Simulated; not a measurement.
The system is CuNi.

```xyz
2
Lattice="1.2390 0.7153 4.0715 -1.2390 0.7153 4.0715 0.0000 -1.4307 4.0715" Properties=species:S:1:pos:R:3 pbc="T T T"
Cu    0.0000    0.0000    0.0000
Ni    0.0000    0.0000    6.1073
```

The cell comes from a database or a generator and needn't be the stable form of this composition.

Base run:

| Quantity | Value |
| --- | --- |
| Program | unnamed code |
| Functional | LDA |
| Potentials or basis | all-electron LAPW, scalar-relativistic |
| Cutoff | 317 eV (chosen from the basis error) |
| Basis error allowed | 0.001 eV/atom |
| k mesh | 12 × 12 × 12 |
| Occupations | fermi-dirac, width 0.05 eV |
| Spin | collinear spin, ferromagnetic start |
| Starting moments | [0.6, 1.0] μB |

Its results: pressure -8.6 GPa; net moment 0.00 μB per cell.

Question: The run is repeated on the same cell with these changes: functional from LDA to PBEsol. What comes out?

Answer: Pressure -1.3 GPa; net moment 0.00 μB per cell.

PBEsol binds less tightly than LDA, so the same cell stands under more pressure.

Caveats: the starting moments weren't kept.

Wall times with 2 atoms in the input: LDA band structure, 83 s; PBEsol band structure, 95 s. They ran on 2 threads of Arm Neoverse V1. Each time covers all that its run computed. The hosts were shared, and the program was a development build.
